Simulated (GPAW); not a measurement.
# HfOs (Pm-3m) in GPAW: reference runs

Aim: a first look at HfOs with PBE, on the cell as given and on a disturbed one.

Program: GPAW 26.7.0. These are calculated values, not measurements. Logs are shortened: lines on timing, memory, paths and dates and some standing lists are left out, and cuts for length are marked. The log counts tension as positive stress, the text compression.

### 1 The crystal as given

The structure is cubic, space group Pm-3m (No. 221). The conventional cell has a = 3.239 Å, b = 3.239 Å, c = 3.239 Å, α = 90.00°, β = 90.00°, γ = 90.00°. Os (site symmetry m-3m) is surrounded by 8 Hf at 2.81 Å. Hf (site symmetry m-3m) has 8 Os at 2.81 Å as nearest neighbours.

### 2 Single point, PBE

run.py reads:

```python
from ase import Atoms
from ase.dft.bandgap import bandgap
from ase.io import write
from ase.units import Bohr, GPa
from gpaw import GPAW, PW
from gpaw.elf import elf_from_dft_calculation

atoms = Atoms(['Os', 'Hf'],
              cell=[[3.239, 0.0, 0.0],
                    [0.0, 3.239, 0.0],
                    [0.0, 0.0, 3.239]],
              scaled_positions=[[0.5, 0.5, 0.5],
                                [0.0, 0.0, 0.0]],
              pbc=True)

calc = GPAW(mode=PW(600),
            xc='PBE',
            kpts={'size': (8, 8, 8), 'gamma': True},
            occupations={'name': 'fermi-dirac', 'width': 0.05},
            nbands=26,
            convergence={'density': 1e-05, 'energy': 1e-05},
            maxiter=150,
            txt='gpaw.txt')
atoms.calc = calc
energy = atoms.get_potential_energy()
forces = atoms.get_forces()
stress = atoms.get_stress()
calc.write('gs.gpw')
write('result.traj', atoms)
print(f'Energy: {energy:.6f} eV')
print('Forces (eV/A):')
print(forces.round(4))
print('Stress (GPa):', (stress / GPa).round(3))
print('Fermi level:', round(calc.get_fermi_level(), 4), 'eV')
print(f'Gap: {bandgap(calc)[0]:.4f} eV, direct: {bandgap(calc, direct=True)[0]:.4f} eV')

# fields on the real-space grid
write('density.cube', atoms, data=calc.get_pseudo_density() * Bohr**3)
write('potential.cube', atoms, data=calc.get_electrostatic_potential())
write('elf.cube', atoms, data=elf_from_dft_calculation(calc).data)
```

Potentials or basis: GPAW PAW data sets (gpaw-data 1.2.1), pw.

Command:

```sh
$ OMP_NUM_THREADS=1 python run.py
```

gpaw.txt:

```text
__  _  _
 | _ |_)|_||  |
 |__||  | ||/\| - 26.7.0

Input parameters:
  mode=PW(ecut=600.0),
  convergence={'density': 1e-05, 'energy': 1e-05},
  kpts=MonkhorstPack(size=(8, 8, 8), gamma=True),
  maxiter=150,
  nbands=26,
  occupations=Occupations(name='fermi-dirac', width=0.05),
  xc=XC(name='PBE')

Diagonalizing LCAO Hamiltonian
Converting LCAO to pw mode
   .-------.
  /|       |
 * |       |
 | |  Os   |
 | .-------.
 |/       /
 Hf------*

Atoms  # Å, Bohr magnetons
|   | symbol |        x |        y |        z |    initial magnetic moments |
|---|--------|----------|----------|----------|-----------------------------|
| 0 |     Os | 1.619500 | 1.619500 | 1.619500 | ( 0.0000,  0.0000,  0.0000) |
| 1 |     Hf | 0.000000 | 0.000000 | 0.000000 | ( 0.0000,  0.0000,  0.0000) |

Unit cell  # Å
| periodic |        x |        y |        z |  lengths |    angles |
|----------|----------|----------|----------|----------|-----------|
|      yes | 3.239000 | 0.000000 | 0.000000 | 3.239000 | 90.000000 |
|      yes | 0.000000 | 3.239000 | 0.000000 | 3.239000 | 90.000000 |
|      yes | 0.000000 | 0.000000 | 3.239000 | 3.239000 | 90.000000 |

Number of symmetries: 48
Symmetry operations  # r_c * U_cc + t_c -> r_c
|    | kind |            matrix            |
|----|------|------------------------------|
|  0 |  E   |  1, 0, 0,  0, 1, 0,  0, 0, 1 |
|  1 |  σ   |  1, 0, 0,  0, 1, 0,  0, 0,-1 |
|  2 |  σ   |  1, 0, 0,  0, 0, 1,  0, 1, 0 |
|  3 |  C4  |  1, 0, 0,  0, 0, 1,  0,-1, 0 |
|  4 |  C4  |  1, 0, 0,  0, 0,-1,  0, 1, 0 |
|  5 |  σ   |  1, 0, 0,  0, 0,-1,  0,-1, 0 |
|  6 |  σ   |  1, 0, 0,  0,-1, 0,  0, 0, 1 |
|  7 |  C2  |  1, 0, 0,  0,-1, 0,  0, 0,-1 |
|  8 |  σ   |  0, 1, 0,  1, 0, 0,  0, 0, 1 |
|  9 |  C2  |  0, 1, 0,  1, 0, 0,  0, 0,-1 |
| 10 |  C3  |  0, 1, 0,  0, 0, 1,  1, 0, 0 |
| 11 |  S6  |  0, 1, 0,  0, 0, 1, -1, 0, 0 |
| 12 |  S6  |  0, 1, 0,  0, 0,-1,  1, 0, 0 |
| 13 |  C3  |  0, 1, 0,  0, 0,-1, -1, 0, 0 |
| 14 |  C4  |  0, 1, 0, -1, 0, 0,  0, 0, 1 |
| 15 |  S4  |  0, 1, 0, -1, 0, 0,  0, 0,-1 |
| 16 |  C3  |  0, 0, 1,  1, 0, 0,  0, 1, 0 |
| 17 |  S6  |  0, 0, 1,  1, 0, 0,  0,-1, 0 |
| 18 |  σ   |  0, 0, 1,  0, 1, 0,  1, 0, 0 |
| 19 |  C4  |  0, 0, 1,  0, 1, 0, -1, 0, 0 |
| 20 |  C2  |  0, 0, 1,  0,-1, 0,  1, 0, 0 |
| 21 |  S4  |  0, 0, 1,  0,-1, 0, -1, 0, 0 |
| 22 |  S6  |  0, 0, 1, -1, 0, 0,  0, 1, 0 |
| 23 |  C3  |  0, 0, 1, -1, 0, 0,  0,-1, 0 |
| 24 |  S6  |  0, 0,-1,  1, 0, 0,  0, 1, 0 |
| 25 |  C3  |  0, 0,-1,  1, 0, 0,  0,-1, 0 |
| 26 |  C4  |  0, 0,-1,  0, 1, 0,  1, 0, 0 |
| 27 |  σ   |  0, 0,-1,  0, 1, 0, -1, 0, 0 |
| 28 |  S4  |  0, 0,-1,  0,-1, 0,  1, 0, 0 |
| 29 |  C2  |  0, 0,-1,  0,-1, 0, -1, 0, 0 |
| 30 |  C3  |  0, 0,-1, -1, 0, 0,  0, 1, 0 |
| 31 |  S6  |  0, 0,-1, -1, 0, 0,  0,-1, 0 |
| 32 |  C4  |  0,-1, 0,  1, 0, 0,  0, 0, 1 |
| 33 |  S4  |  0,-1, 0,  1, 0, 0,  0, 0,-1 |
| 34 |  S6  |  0,-1, 0,  0, 0, 1,  1, 0, 0 |
| 35 |  C3  |  0,-1, 0,  0, 0, 1, -1, 0, 0 |
| 36 |  C3  |  0,-1, 0,  0, 0,-1,  1, 0, 0 |
| 37 |  S6  |  0,-1, 0,  0, 0,-1, -1, 0, 0 |
| 38 |  σ   |  0,-1, 0, -1, 0, 0,  0, 0, 1 |
| 39 |  C2  |  0,-1, 0, -1, 0, 0,  0, 0,-1 |
| 40 |  σ   | -1, 0, 0,  0, 1, 0,  0, 0, 1 |
| 41 |  C2  | -1, 0, 0,  0, 1, 0,  0, 0,-1 |
| 42 |  C2  | -1, 0, 0,  0, 0, 1,  0, 1, 0 |
| 43 |  S4  | -1, 0, 0,  0, 0, 1,  0,-1, 0 |
| 44 |  S4  | -1, 0, 0,  0, 0,-1,  0, 1, 0 |
| 45 |  C2  | -1, 0, 0,  0, 0,-1,  0,-1, 0 |
| 46 |  C2  | -1, 0, 0,  0,-1, 0,  0, 0, 1 |
| 47 |  i   | -1, 0, 0,  0,-1, 0,  0, 0,-1 |

BZ-sampling:
  Number of BZ points: 512
  Number of IBZ points: 35

  Monkhorst-Pack size: [8, 8, 8]
  Monkhorst-Pack shift: [0.0625, 0.0625, 0.0625]

K-points  # in reciprocal-cell coordinates
|     |                                coordinates |     weight |
|-----|--------------------------------------------|------------|
|   0 | (  0.00000000,   0.00000000,   0.00000000) | 0.00195312 |
|   1 | (  0.12500000,   0.00000000,   0.00000000) | 0.01171875 |
|   2 | (  0.12500000,   0.12500000,   0.00000000) | 0.02343750 |
|   3 | (  0.12500000,   0.12500000,   0.12500000) | 0.01562500 |
|   4 | (  0.25000000,   0.00000000,   0.00000000) | 0.01171875 |
|   5 | (  0.25000000,   0.12500000,   0.00000000) | 0.04687500 |
|   6 | (  0.25000000,   0.12500000,   0.12500000) | 0.04687500 |
|   7 | (  0.25000000,   0.25000000,   0.00000000) | 0.02343750 |
|   8 | (  0.25000000,   0.25000000,   0.12500000) | 0.04687500 |
|   9 | (  0.25000000,   0.25000000,   0.25000000) | 0.01562500 |
| ... |                                            |            |
|  34 | (  0.50000000,   0.50000000,   0.50000000) | 0.00195312 |

Plane wave coefficients: 1145
Cutoff: 600.0 eV

Spin-components: 1 (collinear spins)
Bands:           26
Projectors:      12
Spin-degeneracy: 2
Datatype:        complex128

Density:
  Valence electrons: 26.0
  Components: 1
  Grid points: [20 20 20]
  Charge: 0.0  # |e|

Potential:
  Grid points: [20 20 20]

species:
  Os:
    name:    Osmium
    Z:       76.0
    valence: 14
    core:    62
    charge:  0.0  # [|e|]
    compensation charges:
      type: gauss
      rc: 0.39  # [Å]
      lmax: 2
    cutoffs:
      filter: 2.36  # [Å]
      core: 2.55  # [Å]
    projectors
    | kind |    occ | energy [eV] | rcut [Å] |
    |------|--------|-------------|----------|
    |   6s |  2.000 |      -6.125 |    1.349 |
    |   5p |  6.000 |     -50.878 |    1.397 |
    |   6p |  0.000 |      -1.276 |    1.397 |
    |   5d |  6.000 |      -6.274 |    1.244 |
    |    s |        |      21.086 |    1.349 |
    |    d |        |      20.938 |    1.244 |

    Using partial waves for Os as LCAO basis

  Hf:
    name:    Hafnium
    Z:       72.0
    valence: 12
    core:    60
    charge:  0.0  # [|e|]
    compensation charges:
      type: gauss
      rc: 0.41  # [Å]
      lmax: 2
    cutoffs:
      filter: 2.36  # [Å]
      core: 4.02  # [Å]
    projectors
    | kind |    occ | energy [eV] | rcut [Å] |
    |------|--------|-------------|----------|
    |   5s |  2.000 |     -66.831 |    1.397 |
    |   6s |  2.000 |      -5.097 |    1.397 |
    |   5p |  6.000 |     -35.599 |    1.307 |
    |   6p |  0.000 |      -1.401 |    1.307 |
    |   5d |  2.000 |      -2.699 |    1.334 |
    |    d |        |      24.513 |    1.334 |

    Using partial waves for Hf as LCAO basis

Reference energy: -878810.072314  # eV

eigensolver:
  PPCG
  Converge bands: occupied
  niter=2

density mixing:
  MSR1-Mixer
  Pratt-step length: 0.05
  Maximum mixing coefficient: 0.75
  Old densities: 10
  SVD Regularization: 0.005
  Good broyden scale: 1.0
  Trust region scale: 1.0
  Backstep threshold: 4.0
  History deletion threshold: 6.0
  Fourier metric: weight=20.0, sigma=0.015

occupation numbers:
  Fermi-Dirac:
    width: 0.0500  # eV

poisson solver:
  ecut: 4800.0  # eV

xc functional:
  name: PBE with 2 nearest neighbor stencil

convergence criteria:
- Maximum integral of absolute [dens]ity change: 1e-05 electrons / valence electron
- Maximum [total energy] change in last 3 cyles: 1e-05 eV / valence electron
- Maximum integral of absolute [eigenst]ate change: 4e-08 eV^2 / valence electron
maximum number of iterations: 150

SCF iterations
|iter     | |      energy | eigst |  dens |
|---------|-|-------------|-------|-------|
|iter:   1| |  -20.214510 | +0.02 |       |
|iter:   2| |  -20.169961 | -2.82 | -1.28 |
|iter:   3| |  -20.001012 | -1.93 | -1.31 |
|iter:   4| |  -20.033271 | -2.43 | -1.82 |
|iter:   5| |  -19.978205 | -3.01 | -1.70 |
|iter:   6| |  -19.981480 | -3.70 | -2.33 |
|iter:   7| |  -19.981499 | -5.54 | -3.44 |
|iter:   8| |  -19.981502c| -6.15 | -3.81 |
|iter:   9| |  -19.981502c| -8.15c| -4.84 |
|iter:  10| |  -19.981502c| -7.80c| -5.20c|

Converged in 10 steps
Energy contributions relative to reference atoms: (reference = -878810.072314)

Energy contributions:
  Kinetic:          17.768255
  Coulomb:         -18.092307
  Zero:             -0.561738
  External:          0.000000
  Xc:              -19.094472
  Entropy:          -0.002477
  Spinorbit:         0.000000
  ----------------------------
  Free energy:     -19.982740
  Extrapolated:    -19.981502

dipole moment: (-11.755191, -11.755191, -11.755191)  # |e|*Ang

Fermi level: 13.176
Eigenvalues  # (at kpt = [0.000, 0.000, 0.000])
| band index |      eig [eV] | occ [0-2] |
|------------|---------------|-----------|
|          0 |       -48.551 |     2.000 |
|        ... |               |           |
|          5 |       -17.308 |     2.000 |
|          6 |       -17.308 |     2.000 |
|          7 |         4.090 |     2.000 |
|          8 |         7.740 |     2.000 |
|          9 |         7.740 |     2.000 |
|         10 |        11.471 |     2.000 |
|         11 |        11.471 |     2.000 |
|         12 |        11.471 |     2.000 |
|         13 |        15.564 |     0.000 |
|         14 |        15.564 |     0.000 |
|         15 |        19.111 |     0.000 |
|         16 |        19.111 |     0.000 |
|         17 |        19.111 |     0.000 |
|         18 |        21.099 |     0.000 |
|         19 |        21.099 |     0.000 |
|         20 |        21.099 |     0.000 |
|        ... |               |           |
|         25 |        34.402 |     0.000 |

No gap
No difference between direct/indirect transitions

Forces  # eV/Ang
|       x |       y |        z |
|---------|---------|----------|
| 0.00000 | 0.00000 |  0.00000 |  # Os   0
| 0.00000 | 0.00000 | -0.00000 |  # Hf   1

Stress tensor  # eV/Ang^3
|         x |         y |         z |
|-----------|-----------|-----------|
| -0.027250 |  0.000000 |  0.000000 |
|  0.000000 | -0.027250 |  0.000000 |
|  0.000000 |  0.000000 | -0.027250 |

# Writing to gs.gpw (mode='')
```

Run time: 30 s. Hardware: 1 thread of Arm Neoverse N1, shared host; peak memory 0.16 GiB.

What came out:

| Quantity | Value |
| --- | --- |
| Free energy | -19.9827 eV |
| Pressure | 4.4 GPa |
| Band gap on the k mesh | none (metal or under the smearing width) |

The run has no spin-orbit coupling, so splittings on Hf, Os are missing.

### 3 Single point, PBE (atoms moved at random, drawn with an rms of 0.05 Å)

Changes to run.py since step 2:

```diff
@@ -3,5 +3,4 @@
 from ase.io import write
-from ase.units import Bohr, GPa
+from ase.units import GPa
 from gpaw import GPAW, PW
-from gpaw.elf import elf_from_dft_calculation
 
@@ -11,4 +10,4 @@
                     [0.0, 0.0, 3.239]],
-              scaled_positions=[[0.5, 0.5, 0.5],
-                                [0.0, 0.0, 0.0]],
+              scaled_positions=[[0.502244, 0.491797, 0.49271],
+                                [-0.005077, -0.006694, -0.009088]],
               pbc=True)
@@ -35,6 +34 @@
 print(f'Gap: {bandgap(calc)[0]:.4f} eV, direct: {bandgap(calc, direct=True)[0]:.4f} eV')
-
-# fields on the real-space grid
-write('density.cube', atoms, data=calc.get_pseudo_density() * Bohr**3)
-write('potential.cube', atoms, data=calc.get_electrostatic_potential())
-write('elf.cube', atoms, data=elf_from_dft_calculation(calc).data)
```

Potentials or basis: GPAW PAW data sets (gpaw-data 1.2.1), pw.

Command:

```sh
$ OMP_NUM_THREADS=1 python run.py
```

gpaw.txt:

```text
__  _  _
 | _ |_)|_||  |
 |__||  | ||/\| - 26.7.0

Input parameters:
  mode=PW(ecut=600.0),
  convergence={'density': 1e-05, 'energy': 1e-05},
  kpts=MonkhorstPack(size=(8, 8, 8), gamma=True),
  maxiter=150,
  nbands=26,
  occupations=Occupations(name='fermi-dirac', width=0.05),
  xc=XC(name='PBE')

Diagonalizing LCAO Hamiltonian
Converting LCAO to pw mode
   .-------Hf
  /|       |
 * |       |
 | |  Os   |
 | .-------.
 |/       /
 *-------*

Atoms  # Å, Bohr magnetons
|   | symbol |         x |         y |         z |    initial magnetic moments |
|---|--------|-----------|-----------|-----------|-----------------------------|
| 0 |     Os |  1.626768 |  1.592930 |  1.595888 | ( 0.0000,  0.0000,  0.0000) |
| 1 |     Hf | -0.016444 | -0.021682 | -0.029436 | ( 0.0000,  0.0000,  0.0000) |

Unit cell  # Å
| periodic |        x |        y |        z |  lengths |    angles |
|----------|----------|----------|----------|----------|-----------|
|      yes | 3.239000 | 0.000000 | 0.000000 | 3.239000 | 90.000000 |
|      yes | 0.000000 | 3.239000 | 0.000000 | 3.239000 | 90.000000 |
|      yes | 0.000000 | 0.000000 | 3.239000 | 3.239000 | 90.000000 |

Number of symmetries: 1
Symmetry operations  # r_c * U_cc + t_c -> r_c
|   | kind |            matrix            |
|---|------|------------------------------|
| 0 |  E   |  1, 0, 0,  0, 1, 0,  0, 0, 1 |

BZ-sampling:
  Number of BZ points: 512
  Number of IBZ points: 260

  Monkhorst-Pack size: [8, 8, 8]
  Monkhorst-Pack shift: [0.0625, 0.0625, 0.0625]

K-points  # in reciprocal-cell coordinates
|     |                                coordinates |     weight |
|-----|--------------------------------------------|------------|
|   0 | (  0.00000000,   0.00000000,   0.00000000) | 0.00195312 |
|   1 | (  0.00000000,   0.00000000,   0.12500000) | 0.00390625 |
|   2 | (  0.00000000,   0.00000000,   0.25000000) | 0.00390625 |
|   3 | (  0.00000000,   0.00000000,   0.37500000) | 0.00390625 |
|   4 | (  0.00000000,   0.00000000,   0.50000000) | 0.00195312 |
|   5 | (  0.00000000,   0.12500000,  -0.37500000) | 0.00390625 |
|   6 | (  0.00000000,   0.12500000,  -0.25000000) | 0.00390625 |
|   7 | (  0.00000000,   0.12500000,  -0.12500000) | 0.00390625 |
|   8 | (  0.00000000,   0.12500000,   0.00000000) | 0.00390625 |
|   9 | (  0.00000000,   0.12500000,   0.12500000) | 0.00390625 |
| ... |                                            |            |
| 259 | (  0.50000000,   0.50000000,   0.50000000) | 0.00195312 |

Plane wave coefficients: 1145
Cutoff: 600.0 eV

Spin-components: 1 (collinear spins)
Bands:           26
Projectors:      12
Spin-degeneracy: 2
Datatype:        complex128

Density:
  Valence electrons: 26.0
  Components: 1
  Grid points: [20 20 20]
  Charge: 0.0  # |e|

Potential:
  Grid points: [20 20 20]

species:
  Os:
    name:    Osmium
    Z:       76.0
    valence: 14
    core:    62
    charge:  0.0  # [|e|]
    compensation charges:
      type: gauss
      rc: 0.39  # [Å]
      lmax: 2
    cutoffs:
      filter: 2.36  # [Å]
      core: 2.55  # [Å]
    projectors
    | kind |    occ | energy [eV] | rcut [Å] |
    |------|--------|-------------|----------|
    |   6s |  2.000 |      -6.125 |    1.349 |
    |   5p |  6.000 |     -50.878 |    1.397 |
    |   6p |  0.000 |      -1.276 |    1.397 |
    |   5d |  6.000 |      -6.274 |    1.244 |
    |    s |        |      21.086 |    1.349 |
    |    d |        |      20.938 |    1.244 |

    Using partial waves for Os as LCAO basis

  Hf:
    name:    Hafnium
    Z:       72.0
    valence: 12
    core:    60
    charge:  0.0  # [|e|]
    compensation charges:
      type: gauss
      rc: 0.41  # [Å]
      lmax: 2
    cutoffs:
      filter: 2.36  # [Å]
      core: 4.02  # [Å]
    projectors
    | kind |    occ | energy [eV] | rcut [Å] |
    |------|--------|-------------|----------|
    |   5s |  2.000 |     -66.831 |    1.397 |
    |   6s |  2.000 |      -5.097 |    1.397 |
    |   5p |  6.000 |     -35.599 |    1.307 |
    |   6p |  0.000 |      -1.401 |    1.307 |
    |   5d |  2.000 |      -2.699 |    1.334 |
    |    d |        |      24.513 |    1.334 |

    Using partial waves for Hf as LCAO basis

Reference energy: -878810.072314  # eV

eigensolver:
  PPCG
  Converge bands: occupied
  niter=2

density mixing:
  MSR1-Mixer
  Pratt-step length: 0.05
  Maximum mixing coefficient: 0.75
  Old densities: 10
  SVD Regularization: 0.005
  Good broyden scale: 1.0
  Trust region scale: 1.0
  Backstep threshold: 4.0
  History deletion threshold: 6.0
  Fourier metric: weight=20.0, sigma=0.015

occupation numbers:
  Fermi-Dirac:
    width: 0.0500  # eV

poisson solver:
  ecut: 4800.0  # eV

xc functional:
[... 9 lines left out ...]
|iter     | |      energy | eigst |  dens |
|---------|-|-------------|-------|-------|
|iter:   1| |  -20.212033 | +0.02 |       |
|iter:   2| |  -20.167425 | -2.82 | -1.28 |
|iter:   3| |  -19.998574 | -1.92 | -1.31 |
|iter:   4| |  -20.030797 | -2.43 | -1.82 |
|iter:   5| |  -19.975531 | -3.00 | -1.69 |
|iter:   6| |  -19.978811 | -3.70 | -2.33 |
|iter:   7| |  -19.978830 | -5.55 | -3.43 |
|iter:   8| |  -19.978833c| -6.15 | -3.81 |
|iter:   9| |  -19.978833c| -8.08c| -4.82 |
|iter:  10| |  -19.978833c| -8.15c| -5.19c|

Converged in 10 steps
Energy contributions relative to reference atoms: (reference = -878810.072314)

Energy contributions:
  Kinetic:          17.820390
  Coulomb:         -18.135891
  Zero:             -0.561795
  External:          0.000000
  Xc:              -19.100299
  Entropy:          -0.002480
  Spinorbit:         0.000000
  ----------------------------
  Free energy:     -19.980073
  Extrapolated:    -19.978833

dipole moment: (11.551877, 11.440615, 11.344208)  # |e|*Ang

Fermi level: 13.176
Eigenvalues  # (at kpt = [0.000, 0.000, 0.000])
| band index |      eig [eV] | occ [0-2] |
|------------|---------------|-----------|
|          0 |       -48.551 |     2.000 |
|        ... |               |           |
|          5 |       -17.308 |     2.000 |
|          6 |       -17.308 |     2.000 |
|          7 |         4.090 |     2.000 |
|          8 |         7.738 |     2.000 |
|          9 |         7.741 |     2.000 |
|         10 |        11.469 |     2.000 |
[... 8 lines left out ...]
|         19 |        21.100 |     0.000 |
|         20 |        21.109 |     0.000 |
|        ... |               |           |
|         25 |        34.399 |     0.000 |

No gap
No difference between direct/indirect transitions

Forces  # eV/Ang
|        x |        y |        z |
|----------|----------|----------|
| -0.20397 |  0.04214 | -0.05006 |  # Os   0
|  0.20387 | -0.04205 |  0.05011 |  # Hf   1

Stress tensor  # eV/Ang^3
|         x |         y |         z |
|-----------|-----------|-----------|
| -0.027474 |  0.000071 | -0.000085 |
|  0.000071 | -0.027589 |  0.000018 |
| -0.000085 |  0.000018 | -0.027587 |

# Writing to gs.gpw (mode='')
```

stdout:

```text
Energy: -19.978833 eV
Forces (eV/A):
[[-0.204   0.0421 -0.0501]
 [ 0.2039 -0.0421  0.0501]]
Stress (GPa): [-4.402e+00 -4.420e+00 -4.420e+00  3.000e-03 -1.400e-02  1.100e-02]
Fermi level: 13.1763 eV
Gap: 0.0000 eV, direct: 0.0000 eV
```

Run time: 3.1 min. Hardware: 1 thread of Arm Neoverse N1, shared host; peak memory 0.32 GiB.

Results:

```
Free energy            : -19.9801 eV
Pressure               : 4.4 GPa
Largest force          : 0.214 eV/Å
Band gap on the k mesh : none (metal or under the smearing width)
```

Forces in eV/Å, atoms in the order of the input:
```
Os  -0.204  0.042 -0.050
Hf   0.204 -0.042  0.050
```

Levels at points of the mesh, in eV from the Fermi level:
```
           k point  band 11  band 12  band 13  band 14  band 15  band 16
(0.00, 0.00, 0.00)    -1.71    -1.70    -1.70     2.38     2.39     5.93
(0.00, 0.00, 0.50)    -1.92    -1.90    -1.04    -0.81     0.93     1.24
(0.00, 0.50, 0.00)    -1.92    -1.90    -1.04    -0.81     0.93     1.24
(0.00, 0.50, 0.50)    -3.47     0.37     0.56     0.70     0.70     3.17
(0.50, 0.00, 0.00)    -1.90    -1.90    -1.06    -0.80     0.93     1.24
(0.50, 0.00, 0.50)    -3.47     0.37     0.55     0.70     0.72     3.18
(0.50, 0.50, 0.00)    -3.47     0.37     0.55     0.70     0.72     3.18
(0.50, 0.50, 0.50)    -2.16    -2.16    -2.16     0.47     0.47     4.22
```

The run has no spin-orbit coupling, so splittings on Hf, Os are missing.
